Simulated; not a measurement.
## Several inputs for TaBr5

Cell: a refined structure from the COD whose atoms were relaxed with PBE, the cell held.

```cif
data_TaBr5
_symmetry_space_group_name_H-M 'C2/m'
_symmetry_Int_Tables_number 12
_cell_length_a 19.4330
_cell_length_b 18.7750
_cell_length_c 6.2034
_cell_angle_alpha 90.000
_cell_angle_beta 90.716
_cell_angle_gamma 90.000
loop_
_atom_site_label
_atom_site_type_symbol
_atom_site_symmetry_multiplicity
_atom_site_Wyckoff_symbol
_atom_site_fract_x
_atom_site_fract_y
_atom_site_fract_z
Ta1 Ta 4 h 0.5000 0.8896 0.5000
Ta3 Ta 8 j 0.1668 0.8896 0.9836
Br7 Br 4 i 0.1143 0.0000 0.2091
Br9 Br 8 j 0.6107 0.3077 0.2284
Br13 Br 8 j 0.5636 0.4014 0.7469
Br17 Br 8 j 0.2231 0.8076 0.7398
Br21 Br 4 i 0.2191 0.0000 0.7571
Br23 Br 8 j 0.3968 0.9017 0.7285
Br27 Br 8 j 0.2702 0.9018 0.2196
Br31 Br 8 j 0.5562 0.8074 0.7474
Br35 Br 4 i 0.5525 0.0000 0.7304
```

One atom of each set is listed; the run and its k-mesh use a cell of 36 atoms with edges of 13.51, 13.51, 6.20 Å.

Reference run. Level of theory: DFT, PBE, plane waves and PAW, scalar-relativistic, 420 eV cutoff, Γ-centred 2×2×5 k-points, Fermi–Dirac smearing 0.02 eV.

It gives V_zz (10²¹ V/m²) Br21 -28.4 (η 0.30), Ta1 -18.13 (η 0.54), among others. Each of these runs changes the input as listed (caps on SCF iterations aside):

A. kpoints.mp_grid.grid: [2, 2, 5] → [3, 3, 8]; hamiltonian.dispersion: not typed → d3bj
B. scf.algorithm: not typed → density_mixing

(1) How does each run end, and how far do the gradients move?

Answers

(1) 

```csv
run,Br21 V_zz (η),Ta1 V_zz (η),"largest change of a gradient tensor, all atoms",note
A,-28.4 (0.30),-18.14 (0.54),0.00,converged
B,-28.4 (0.30),-18.14 (0.54),0.00,converged
```

None of them moves a gradient tensor by more than 0.01.

On the reference run: Without spin–orbit coupling the gradients at and beside Ta can be off by some per cent, at some sites by more. With these PAW files V_zz is typically within 2 to 3 % of all-electron values, but misses above 10 % occur on Ta.

Run times: 3 timed runs behind this (inputs of 36 atoms) took 69 s to 3.5 min of wall time each, on 4 threads of Arm Neoverse V2. Launch command: `dft run input.yaml --threads 4 --pin off --max-ram 8192MiB --backend cpu --events-out ev --progress --plain --runs-dir out`. The hosts were shared, so the times are rough. The program was a development build.
